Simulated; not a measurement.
Runs of the program on KBr. The structure is cubic, space group Fm-3m (No. 225). The conventional cell has a = 6.600 Å, b = 6.600 Å, c = 6.600 Å, α = 90.00°, β = 90.00°, γ = 90.00°. Around Br (site symmetry m-3m) lie 6 K at 3.30 Å. K (site symmetry m-3m) is surrounded by 6 Br at 3.30 Å.

```csv
task,level,cell,k mesh,cutoff (eV),smearing,gap on the mesh (eV),pressure (GPa),relaxed volume (Å³/atom)
single point,PBE,as given,7 × 7 × 7,128,gaussian 0.03 eV,4.44,0.7,-
phonons,PBE,as given,5 × 5 × 5,137,fermi-dirac 0.05 eV,4.44,-,-
single point,PBE,as given,7 × 7 × 7,128,gaussian 0.013 eV,4.44,0.7,-
relaxation of cell and atoms,PBE+D4,relaxed,7 × 7 × 7,-,fermi-dirac 0.05 eV,4.43,0.0,36.03
single point,PBE,as given,7 × 7 × 7,128,gaussian 0.022 eV,4.44,0.7,-
band structure,r2SCAN,as given,7 × 7 × 7,128,fermi-dirac 0.05 eV,(b),0.1,-
relaxation of cell and atoms,PBEsol,relaxed,7 × 7 × 7,-,fermi-dirac 0.05 eV,(a),0.0,35.11
single point,PBE,as given,7 × 7 × 7,128,gaussian 0.021 eV,4.44,0.7,-
```

Alike in all rows: potentials or basis all-electron LAPW, scalar-relativistic; no spin polarisation; basis error allowed 0.001 eV/atom.

Question: Estimate the missing entries.

Answer: (a) 4.34; (b) 5.08.

Caveats: an odd mesh through Γ misses points on the zone boundary, where band edges often lie (some runs).

A k mesh can miss the band edges, and the runs leave out spin-orbit coupling on Br.

Wall times: PBE single point (4 runs, 2 atoms), 2.7 to 3.7 s each; PBE+D4 cell relaxation (2 atoms), 5 s; r2SCAN band structure (2 atoms), 6.2 s; PBE phonon run, 7.2 s; PBEsol cell relaxation (2 atoms), 8.8 s. They ran on one thread of Arm Neoverse V1 or Arm Neoverse V2. This isn't a like-for-like benchmark. The hosts were shared, so the times are rough. The program was a development build.
